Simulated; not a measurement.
YS:

```
Y S
1.0
     0.00000    2.74365    2.74365
     2.74365    0.00000    2.74365
     2.74365    2.74365    0.00000
Y S
1 1
Cartesian
  2.7437 2.7437 2.7437
  0.0000 0.0000 0.0000
```

Program: an electronic-structure code. Alike in all runs: potentials or basis all-electron LAPW, scalar-relativistic; no spin polarisation; cell as given; k mesh 8 × 8 × 8; basis error allowed 0.001 eV/atom.

**Question.** Order these runs on this cell by their pressure, lowest first.
A. level r2SCAN; cutoff (eV) 192; smearing fermi-dirac 0.05 eV
B. level PBEsol; cutoff (eV) 192; smearing fermi-dirac 0.05 eV
C. level RPBE; cutoff (eV) 192; smearing gaussian 0.05 eV
D. level LDA; cutoff (eV) 191; smearing fermi-dirac 0.05 eV

**Answer.** D (-3.8 GPa), B (-1.4 GPa), A (2.3 GPa), C (4.7 GPa).

Runs at the PBE level aren't shown here.

Run times: 4 timed runs behind this (inputs of 2 atoms) took 6.7 to 11 s of wall time each, on one thread of Arm Neoverse V1 or Arm Neoverse V2. The hosts were shared, so the times are rough. The program was a development build.
